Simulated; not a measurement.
This is a relaxation of cell and atoms with the program on ZrO₂ (P1) from a database structure; the level of theory is PBEsol. It starts from a supercell of the PBEsol minimum, slightly strained and with each coordinate displaced at random by about 0.03 Å.

```yaml
crystal:
  lattice:
    - [3.6115368331, 0.0045473942, -0.0392697943]
    - [0.0045473942, 3.6205906911, -0.0101808833]
    - [-0.0567192363, -0.0147047352, 5.207622803]
  atoms:
    - { symbol: Zr, position: [0.0026292265, -0.0051301147, 0.000117782] }
    - { symbol: Zr, position: [0.497813621, 0.5007073741, 0.500814791] }
    - { symbol: O, position: [-0.0027444488, 0.5022362277, 0.2963421549] }
    - { symbol: O, position: [0.0094824061, 0.5010055826, 0.7950520684] }
    - { symbol: O, position: [0.498521186, 0.0111078514, 0.7048263073] }
    - { symbol: O, position: [0.5126172193, 0.0115504187, 0.2028145529] }
kpoints:
  mp_grid: { grid: [6, 6, 4] }
hamiltonian:
  xc: pbesol
scf:
  occupations: { method: fermi_dirac, width: 0.05 }
relax:
  f_tol: 0.01
  cell: {}
  max_steps: 120
```

The trajectory has 8 recorded frames, each with fractional positions and then forces in eV/Å along x, y and z. The last, and any step after a large change of cell, is solved on a basis re-selected at its cell; pressure is positive in compression.

Step 1: energy 0.0 meV/atom from step 1, largest force component 0.525 eV/Å, pressure -5.95 GPa; a = 3.612 Å, b = 3.621 Å, c = 5.208 Å, α = 90.32°, β = 91.25°, γ = 89.85°
```
Zr 0.0026 0.9949 0.0001     0.070   0.270  -0.050
Zr 0.4978 0.5007 0.5008     0.161   0.100  -0.008
O  0.9973 0.5022 0.2963     0.278   0.234   0.099
O  0.0095 0.5010 0.7951    -0.135   0.096   0.231
O  0.4985 0.0111 0.7048     0.151  -0.491  -0.229
O  0.5126 0.0116 0.2028    -0.525  -0.208  -0.043
```

Step 2: energy -4.1 meV/atom from step 1, largest force component 0.784 eV/Å, pressure +1.51 GPa; a = 3.567 Å, b = 3.585 Å, c = 5.164 Å, α = 89.62°, β = 89.46°, γ = 90.25°
```
Zr 0.9939 0.0048 0.0000     0.110   0.074   0.007
Zr 0.5075 0.4928 0.5006     0.059   0.214  -0.045
O  0.0150 0.5102 0.2952    -0.784  -0.181   0.061
O  0.0039 0.5125 0.7962    -0.058  -0.648   0.018
O  0.5056 0.9954 0.7032     0.055   0.376   0.034
O  0.4924 0.0058 0.2047     0.619   0.164  -0.074
```

Step 3: energy -4.0 meV/atom from step 1, largest force component 0.251 eV/Å, pressure +0.61 GPa; a = 3.572 Å, b = 3.574 Å, c = 5.299 Å, α = 90.13°, β = 90.17°, γ = 90.01°
```
Zr 0.0022 0.0057 0.9999    -0.002   0.000  -0.011
Zr 0.5049 0.5035 0.4997     0.005   0.003   0.038
O  0.0038 0.5017 0.3126    -0.019  -0.006  -0.251
O  0.0021 0.5048 0.8127    -0.006  -0.018  -0.247
O  0.5022 0.0041 0.6874     0.009   0.010   0.232
O  0.5031 0.0017 0.1876     0.014   0.010   0.239
```

Step 4: energy -12.8 meV/atom from step 1, largest force component 0.082 eV/Å, pressure +0.22 GPa; a = 3.587 Å, b = 3.593 Å, c = 5.171 Å, α = 90.07°, β = 90.20°, γ = 90.00°
```
Zr 0.0003 0.0027 0.0000     0.034   0.046   0.002
Zr 0.5039 0.5003 0.5003     0.030   0.066  -0.022
O  0.0039 0.5056 0.3005    -0.077  -0.006  -0.042
O  0.0040 0.5041 0.8008    -0.014  -0.082  -0.054
O  0.5037 0.0030 0.6991     0.014  -0.026   0.064
O  0.5025 0.0058 0.1993     0.014   0.003   0.051
```

Step 5: energy -13.2 meV/atom from step 1, largest force component 0.002 eV/Å, pressure +0.01 GPa; a = 3.585 Å, b = 3.586 Å, c = 5.179 Å, α = 90.03°, β = 90.15°, γ = 90.00°
```
Zr 0.0021 0.0035 0.0000     0.000   0.002   0.002
Zr 0.5038 0.5033 0.5000     0.001   0.000   0.000
O  0.0030 0.5039 0.2987     0.001  -0.002   0.001
O  0.0032 0.5035 0.7987    -0.001  -0.001   0.001
O  0.5032 0.0035 0.7013     0.000   0.001  -0.002
O  0.5030 0.0039 0.2013    -0.001  -0.001  -0.001
```

Step 6: energy -12.1 meV/atom from step 1, largest force component 0.002 eV/Å, pressure -0.15 GPa; a = 3.585 Å, b = 3.586 Å, c = 5.179 Å, α = 90.03°, β = 90.15°, γ = 90.00°
```
Zr 0.0021 0.0035 0.0000     0.001   0.001   0.002
Zr 0.5038 0.5033 0.5000     0.000   0.001  -0.001
O  0.0030 0.5039 0.2987     0.001  -0.001   0.000
O  0.0032 0.5035 0.7987     0.000   0.000   0.000
O  0.5032 0.0035 0.7013     0.000   0.000  -0.001
O  0.5030 0.0039 0.2013    -0.001  -0.001   0.000
```

Step 7: energy -12.2 meV/atom from step 1, largest force component 0.000 eV/Å, pressure 0.00 GPa; a = 3.584 Å, b = 3.585 Å, c = 5.177 Å, α = 90.00°, β = 90.03°, γ = 90.00°
```
Zr 0.0029 0.0036 0.0000     0.000   0.000   0.000
Zr 0.5032 0.5036 0.5000     0.000   0.000   0.000
O  0.0031 0.5036 0.2985     0.000   0.000   0.000
O  0.0030 0.5036 0.7985     0.000   0.000   0.000
O  0.5031 0.0036 0.7015     0.000   0.000   0.000
O  0.5031 0.0036 0.2015     0.000   0.000   0.000
```

Step 8: energy -12.2 meV/atom from step 1, largest force component 0.000 eV/Å, pressure -0.01 GPa; a = 3.584 Å, b = 3.585 Å, c = 5.177 Å, α = 90.00°, β = 90.03°, γ = 90.00°
```
Zr 0.0029 0.0036 0.0000     0.000   0.000   0.000
Zr 0.5032 0.5036 0.5000     0.000   0.000   0.000
O  0.0031 0.5036 0.2985     0.000   0.000   0.000
O  0.0030 0.5036 0.7985     0.000   0.000   0.000
O  0.5031 0.0036 0.7015     0.000   0.000   0.000
O  0.5031 0.0036 0.2015     0.000   0.000   0.000
```

In 6 steps the volume changed by -2.3 %; between the first SCF and the last, each on a basis chosen for its cell, the energy fell by 12.2 meV an atom. At the end: it is tetragonal, P4_2/nmc (No. 137); a = 3.585 Å, c = 5.177 Å in the conventional setting, 11.09 Å³ an atom. Zr is surrounded by 8 O at 2.07–2.37 Å; O is surrounded by 4 Zr at 2.07–2.37 Å.

Command: `dft run input.yaml --threads 2 --pin off --max-ram 2211MiB --backend cpu --events-out ev --progress --plain --runs-dir out`.

Question: It ran on 2 threads of Arm Neoverse V2, with other jobs on the host. About how long did it take, and how much host memory at the peak?

Answer: About 44 s, with a peak of 0.4 GiB.

No spin polarisation and no zero-point or thermal motion.
